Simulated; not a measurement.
**BaBiO3: reading a single point**

```xyz
10
Lattice="0.0000 4.4107 4.4107 4.4107 0.0000 4.4107 4.4107 4.4107 0.0000" Properties=species:S:1:pos:R:3 pbc="T T T"
Ba    2.2053    2.2053    2.2053
Ba    6.6160    6.6160    6.6160
Bi    0.0000    0.0000    0.0000
Bi    4.4107    4.4107    4.4107
O     2.2997    4.4107    4.4107
O     4.4107    2.2997    4.4107
O     6.5216    4.4107    4.4107
O     4.4107    6.5216    4.4107
O     4.4107    4.4107    2.2997
O     4.4107    4.4107    6.5216
```

Level: PBE, no spin polarisation; 420 eV; 5×5×5 Γ-centred mesh; gaussian occupations (width 0.0266 eV); the program, fixed geometry.

Problem. How is the charge shared?

Solution. Bader charges in e: Ba +1.57, Bi +1.93 to +2.40, O -1.25. In the mean Bi gives up most and O takes most.

Problem. Describe some of the short contacts.

Solution. Bi–O at 2.11 Å: least valence density 0.71 e/Å³ and ELF 0.28 there. Ba–O at 3.12 Å: least valence density 0.10 e/Å³ and ELF 0.06 there, a closed-shell (ionic or weak) contact. These are pseudo-fields; inside the PAW spheres they differ from the all-electron ones.

Problem. Metal or insulator? Give the gap.

Solution. The gap is 0.14 eV, indirect (the least direct gap found is 1.29 eV).

Problem. Is it stable against the elements?

Solution. -1.77 eV an atom against the elements' usual phases (free molecules for gases, crystals otherwise, with no correction for O₂ or N₂), so it is bound against them; other compounds may still compete. Relaxing would lower it.

Problem. Which atom feels the largest force, and which way?

Solution. The largest is on O7 (and as large on other atoms): 0.50 eV/Å, components (0.50, 0.00, 0.00). It makes 180° with the line to a nearest neighbour, Bi4 at 2.11 Å, pointing away from it.

Problem. Is the cell too large or too small?

Solution. The pressure is 0.6 GPa (compression positive), so with the atoms held at these fractions the cell would first expand.

Problem. What is the character of the valence top and the conduction bottom?

Solution. Within 0.7 eV of the edges, the states project mainly on O p (74 %) and Bi s (19 %) below the gap and on O p (48 %), Bi s (25 %) and Bi p (19 %) above it.

Origin: a database entry at a rescaled volume. Caveats: no spin-orbit coupling, which can shift this gap by tenths of an eV; the mesh misses a band edge that the path finds.

Run time, from a saved density: 72 s on 1 thread of Arm Neoverse V2, on a shared host, peak memory 0.61 GiB. The time holds forces, stress, Bader, DOS, bands, ELF.
